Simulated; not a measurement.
# CoTe2 (Pnnm): one cell, many starting occupations (series 2), part 2 of 2

Aim: start the open shells of CoTe2 (Pnnm) from different occupation matrices at one fixed cell, and see in which states the SCF ends. Cell and atoms stay fixed.

DFT PBE+U (U_eff = 2 eV on Co d, around-mean-field double counting), plane waves, PAW. Earlier steps stand in the parts before.

### 4 Random orbitals: fully mixed, one electron more

Contents of input.yaml:

```yaml
crystal:
  lattice:
    - [5.30100028, 0.0, 0.0]
    - [0.0, 6.29800033, 0.0]
    - [0.0, 0.0, 3.8820002]
  atoms:
    - { symbol: Co, position: [0.0, 0.0, 0.0], spin: 4.0 }
    - { symbol: Co, position: [0.5, 0.5, 0.5], spin: -4.0 }
    - { symbol: Te, position: [0.22, 0.36, 0.0] }
    - { symbol: Te, position: [0.28, 0.86, 0.5] }
    - { symbol: Te, position: [0.78, 0.64, 0.0] }
    - { symbol: Te, position: [0.72, 0.14, 0.5] }
basis:
  ecutwfc: 420
  ecutrho_ratio: 4
kpoints:
  mp_grid: { grid: [4, 3, 5] }
hamiltonian:
  xc: pbe
  hubbard:
    sites:
      - { site: 0, l: d, u_eff: 2.0, starting_ns: [{ spin: up, occupation_matrix: s0up }, { spin: down, occupation_matrix: s0down }] }
      - { site: 1, l: d, u_eff: 2.0, starting_ns: [{ spin: up, occupation_matrix: s1up }, { spin: down, occupation_matrix: s1down }] }
    double_counting: amf
    occupation_matrices:
      s0up:
        matrix:
          - [0.97, 0.0, 0.0, 0.0, 0.0]
          - [0.0, 0.97, 0.0, 0.0, 0.0]
          - [0.0, 0.0, 0.97, 0.0, 0.0]
          - [0.0, 0.0, 0.0, 0.97, 0.0]
          - [0.0, 0.0, 0.0, 0.0, 0.97]
      s0down:
        matrix:
          - [0.02947, 0.01421, -0.03221, -0.02369, -0.08432]
          - [0.01421, 0.04132, -0.04832, -0.03553, -0.12648]
          - [-0.03221, -0.04832, 0.12952, 0.08053, 0.2867]
          - [-0.02369, -0.03553, 0.08053, 0.07922, 0.21081]
          - [-0.08432, -0.12648, 0.2867, 0.21081, 0.77047]
      s1up:
        matrix:
          - [0.02947, 0.01421, -0.03221, -0.02369, -0.08432]
          - [0.01421, 0.04132, -0.04832, -0.03553, -0.12648]
          - [-0.03221, -0.04832, 0.12952, 0.08053, 0.2867]
          - [-0.02369, -0.03553, 0.08053, 0.07922, 0.21081]
          - [-0.08432, -0.12648, 0.2867, 0.21081, 0.77047]
      s1down:
        matrix:
          - [0.97, 0.0, 0.0, 0.0, 0.0]
          - [0.0, 0.97, 0.0, 0.0, 0.0]
          - [0.0, 0.0, 0.97, 0.0, 0.0]
          - [0.0, 0.0, 0.0, 0.97, 0.0]
          - [0.0, 0.0, 0.0, 0.0, 0.97]
    ns_hold: until_converged
scf:
  occupations: { method: gaussian, width: 0.05 }
  lower_state_search: "off"
  max_iter: 150
output:
  forces: true
  stress: true
  eigenvalues: true
  populations: true
  hubbard: { sites: [{ site: 0, l: d }, { site: 1, l: d }] }
magnetization:
  spin_polarized: true
```

The typed matrices put 0.97 on the chosen orbitals and 0.02 on the others, and are held until the SCF converges, then released.

On the command line:

```
> dft run input.yaml --threads 4 --pin off --max-ram 6144MiB --backend cpu --events-out ev --progress --plain --runs-dir out
```

The program printed, shortened:

```text
Warning: crystal.symmetry: narrowed to the stabiliser of the occupation matrices — unitary ops 4 → 2, anti-unitary 4 → 0; lowered by the specified shells (site 0, l: d), (site 1, l: d); largest admitted image defect 4.4e-16, smallest excluded 4.2e-1 — at a splitting's scale: the group the [...]
Warning: RAYON_NUM_THREADS=4 ignored (pool sized by the plan → 4); use --threads N
Co: projections on atomic orbitals take those of the free atom [Ne] 3s2 3p6 3d7 4s2, of charge +0.00 (hamiltonian.pseudopotentials.projection_atoms); the dataset's partial waves leave at most 1.4e-6 of an orbital's norm unspanned inside its sphere
Te: projections on atomic orbitals take those of the free atom [Kr] 4d10 5s2 5p4, of charge +0.00 (hamiltonian.pseudopotentials.projection_atoms); the dataset's partial waves leave at most 7.8e-6 of an orbital's norm unspanned inside its sphere
[...]
Pseudopotentials: kind: paw
Pseudopotential: Co, paw, valence charge 17, recommended cutoff 420 eV (normal), Co.paw
Pseudopotential: Te, paw, valence charge 16, recommended cutoff 420 eV (normal), Te.paw
Functional definition: PBE
[...]
Crystal: 6 atoms, lattice volume = 129.603 Å³
[...]
WARN: the starting moments were not kept: 1 of 2 ended reversed and 1 kept their direction, counting a site from 0.1 of the cell's largest site moment. The largest reversed, site 0 (counted from 0, in the order of the report's site_moments_mub), started with +4.0 μB and closes at -1.0e0 [...]
  Co0 d_3D dn     Tr n = 4.4746  λ = 0.798 0.856 0.930 0.937 0.953  [xy 0.49 (Eg 1.00) Ag(1.00) | xz 0.73 (Eg 1.00) Bg(1.00) | 2× yz 0.37 (T2g 1.00) Ag(0.50) | z2 0.70 (T2g 1.00) Ag(1.00)]
  specified occupation → Co0 d_3D up: matrix, ‖Δ‖_F = 0.8513, Tr Δ = +1.3594, displaced = 0.6797, d_λ = 0.8513; orbital distance = 0.0000
  specified occupation → Co0 d_3D dn: matrix, ‖Δ‖_F = 1.7627, Tr Δ = -3.4246, displaced = 1.8032, d_λ = 1.7244; orbital distance = 1.3723
  Co1 d_3D: site group C2h (2/m)
  Co1 d_3D up     Tr n = 3.4905  λ = 0.334 0.414 0.896 0.897 0.950  [xz 0.77 (Eg 1.00) Bg(1.00) | xy 0.55 (Eg 1.00) Ag(1.00) | 2× yz 0.38 (T2g 1.00) Ag(0.50) | z2 0.78 (T2g 1.00) Ag(1.00)]
  Co1 d_3D dn     Tr n = 4.4746  λ = 0.798 0.856 0.930 0.937 0.953  [xy 0.49 (Eg 1.00) Ag(1.00) | xz 0.73 (Eg 1.00) Bg(1.00) | 2× yz 0.37 (T2g 1.00) Ag(0.50) | z2 0.70 (T2g 1.00) Ag(1.00)]
  specified occupation → Co1 d_3D up: matrix, ‖Δ‖_F = 1.5374, Tr Δ = -2.4405, displaced = 1.6044, d_λ = 1.3380; orbital distance = 1.2120
  specified occupation → Co1 d_3D dn: matrix, ‖Δ‖_F = 0.2136, Tr Δ = +0.3754, displaced = 0.1877, d_λ = 0.2136; orbital distance = 0.0000
  Tr n, λ and their labels are of the run-group-symmetrised matrices; stabiliser: 8 of 16 elements of G0×{1,Θ} (closed), max defect 2.8e-5 at τ = 2.2e-3
```

Run time: 93 s. Hardware: 4 threads of Intel Xeon 6975P-C (Granite Rapids), shared host; peak memory 1.7 GiB.

Result: no gap, pressure 4.0 GPa, moments in spheres Co -1.00 μB, largest force component 0.22 eV/Å, 2 symmetry operations imposed. The program reports that the typed filling wasn't kept. The opposed order was lost: the moments end parallel.

The shells' filling, with natural orbitals sorted by occupation:

```csv
shell,channel,electrons,over 0.8,0.2 to 0.8,under 0.2
Co 3d (atom 1),up,3.49,3,2,0
Co 3d (atom 1),down,4.47,4,1,0
```

### 5 Random orbitals: drawn by pairs, first filling

input.yaml: that of step 4 with these lines changed.

```diff
@@ -6,4 +6,4 @@
   atoms:
-    - { symbol: Co, position: [0.0, 0.0, 0.0], spin: 4.0 }
-    - { symbol: Co, position: [0.5, 0.5, 0.5], spin: -4.0 }
+    - { symbol: Co, position: [0.0, 0.0, 0.0], spin: 5.0 }
+    - { symbol: Co, position: [0.5, 0.5, 0.5], spin: -5.0 }
     - { symbol: Te, position: [0.22, 0.36, 0.0] }
@@ -34,14 +34,14 @@
         matrix:
-          - [0.02947, 0.01421, -0.03221, -0.02369, -0.08432]
-          - [0.01421, 0.04132, -0.04832, -0.03553, -0.12648]
-          - [-0.03221, -0.04832, 0.12952, 0.08053, 0.2867]
-          - [-0.02369, -0.03553, 0.08053, 0.07922, 0.21081]
-          - [-0.08432, -0.12648, 0.2867, 0.21081, 0.77047]
+          - [0.02, 0.0, 0.0, 0.0, 0.0]
+          - [0.0, 0.02, 0.0, 0.0, 0.0]
+          - [0.0, 0.0, 0.02, 0.0, 0.0]
+          - [0.0, 0.0, 0.0, 0.02, 0.0]
+          - [0.0, 0.0, 0.0, 0.0, 0.02]
       s1up:
         matrix:
-          - [0.02947, 0.01421, -0.03221, -0.02369, -0.08432]
-          - [0.01421, 0.04132, -0.04832, -0.03553, -0.12648]
-          - [-0.03221, -0.04832, 0.12952, 0.08053, 0.2867]
-          - [-0.02369, -0.03553, 0.08053, 0.07922, 0.21081]
-          - [-0.08432, -0.12648, 0.2867, 0.21081, 0.77047]
+          - [0.02, 0.0, 0.0, 0.0, 0.0]
+          - [0.0, 0.02, 0.0, 0.0, 0.0]
+          - [0.0, 0.0, 0.02, 0.0, 0.0]
+          - [0.0, 0.0, 0.0, 0.02, 0.0]
+          - [0.0, 0.0, 0.0, 0.0, 0.02]
       s1down:
@@ -53,3 +53,3 @@
           - [0.0, 0.0, 0.0, 0.0, 0.97]
-    ns_hold: until_converged
+    ns_hold: { iters: 5 }
 scf:
```

At this filling each channel is wholly full or empty, so no choice of orbitals remains. The typed matrices put 0.97 on the chosen orbitals and 0.02 on the others, and are held for 5 cycles.

On the command line:

```
> dft run input.yaml --threads 4 --pin off --max-ram 6144MiB --backend cpu --events-out ev --progress --plain --runs-dir out
```

The program printed, shortened:

```text
Warning: RAYON_NUM_THREADS=4 ignored (pool sized by the plan → 4); use --threads N
Co: projections on atomic orbitals take those of the free atom [Ne] 3s2 3p6 3d7 4s2, of charge +0.00 (hamiltonian.pseudopotentials.projection_atoms); the dataset's partial waves leave at most 1.4e-6 of an orbital's norm unspanned inside its sphere
Te: projections on atomic orbitals take those of the free atom [Kr] 4d10 5s2 5p4, of charge +0.00 (hamiltonian.pseudopotentials.projection_atoms); the dataset's partial waves leave at most 7.8e-6 of an orbital's norm unspanned inside its sphere
[...]
[... 4 set-up lines as earlier in the session ...]
[...]
Crystal: 6 atoms, lattice volume = 129.603 Å³
Basis set: ecut = 420 eV, 2557 PW (Γ), exchange–correlation on 72×90×54 points (8 copies of the dense FFT grid, shifted against one another)
[...]
WARN: the starting moments were not kept: 1 of 2 ended reversed and 1 kept their direction, counting a site from 0.1 of the cell's largest site moment. The largest reversed, site 1 (counted from 0, in the order of the report's site_moments_mub), started with -5.0 μB and closes at +1.0e0 [...]
  specified occupation → Co0 d_3D up: matrix, ‖Δ‖_F = 0.2136, Tr Δ = +0.3754, displaced = 0.1877, d_λ = 0.2136; orbital distance = 0.0000
  specified occupation → Co0 d_3D dn: matrix, ‖Δ‖_F = 1.6292, Tr Δ = -3.3906, displaced = 1.6953, d_λ = 1.6292; orbital distance = 0.0000
  Co1 d_3D: site group C2h (2/m)
  Co1 d_3D up     Tr n = 4.4746  λ = 0.798 0.856 0.930 0.937 0.953  [xy 0.49 (Eg 1.00) Ag(1.00) | xz 0.73 (Eg 1.00) Bg(1.00) | x2-y2 0.69 (T2g 1.00) Ag(1.00) | yz 0.73 (T2g 1.00) Bg(1.00) | z2 0.70 (T2g 1.00) Ag(1.00)]
  Co1 d_3D dn     Tr n = 3.4905  λ = 0.334 0.414 0.896 0.897 0.950  [xz 0.77 (Eg 1.00) Bg(1.00) | xy 0.55 (Eg 1.00) Ag(1.00) | 2× yz 0.38 (T2g 1.00) Ag(0.50) | z2 0.78 (T2g 1.00) Ag(1.00)]
  specified occupation → Co1 d_3D up: matrix, ‖Δ‖_F = 1.9608, Tr Δ = -4.3746, displaced = 2.1873, d_λ = 1.9608; orbital distance = 0.0000
  specified occupation → Co1 d_3D dn: matrix, ‖Δ‖_F = 0.8513, Tr Δ = +1.3595, displaced = 0.6797, d_λ = 0.8513; orbital distance = 0.0000
  Tr n, λ and their labels are of the run-group-symmetrised matrices; stabiliser: 8 of 16 elements of G0×{1,Θ} (closed), max defect 5.6e-6 at τ = 8.4e-4
```

Run time: 69 s. Hardware: 4 threads of Intel Xeon 6975P-C (Granite Rapids), shared host; peak memory 1.4 GiB.

It ends with no gap, pressure 4.0 GPa, moments in spheres Co 1.00 μB, largest force component 0.22 eV/Å, 4 symmetry operations imposed. The program reports that the typed filling wasn't kept. The opposed order was lost: the moments end parallel.

The shells' filling, with natural orbitals sorted by occupation:

```csv
shell,channel,electrons,over 0.8,0.2 to 0.8,under 0.2
Co 3d (atom 1),up,4.47,4,1,0
Co 3d (atom 1),down,3.49,3,2,0
```

### 6 Results

This closing draws on all 2 parts.

Energies count from the lowest free state and have the smearing extrapolated to zero.

| start | energy (meV/atom) | gap (eV) | pressure (GPa) | largest moment (μB) | SCF cycles | time |
| --- | --- | --- | --- | --- | --- | --- |
| random orbitals: drawn by pairs, first filling | 0.0 | metal | 4.0 | 1.00 | 92 | 69 s |
| random orbitals: single harmonics, second filling | 0.0 | metal | 4.0 | 1.00 | 71 | 42 s |
| from atoms, symmetry kept, no search (earlier series) | 0.0 | metal | 4.0 | 1.00 | 92 | 59 s |
| random orbitals: fully mixed, one electron more | 0.0 | metal | 4.0 | 1.00 | 90 | 93 s |
| random orbitals: single harmonics, first filling | 34.0 | metal | 2.4 | 0.00 | 66 | 22 s |

The 5 free runs end at 2 energies more than 1 meV/atom apart (states closer than that can still differ), spread over 34 meV/atom; the lowest came from «random orbitals: drawn by pairs, first filling» and 3 more starts. Around-mean-field double counting penalises high spin, so low-spin or metallic winners can come from that choice. The lowest state found need not be the ground state, and the geometry wasn't relaxed for any of them.
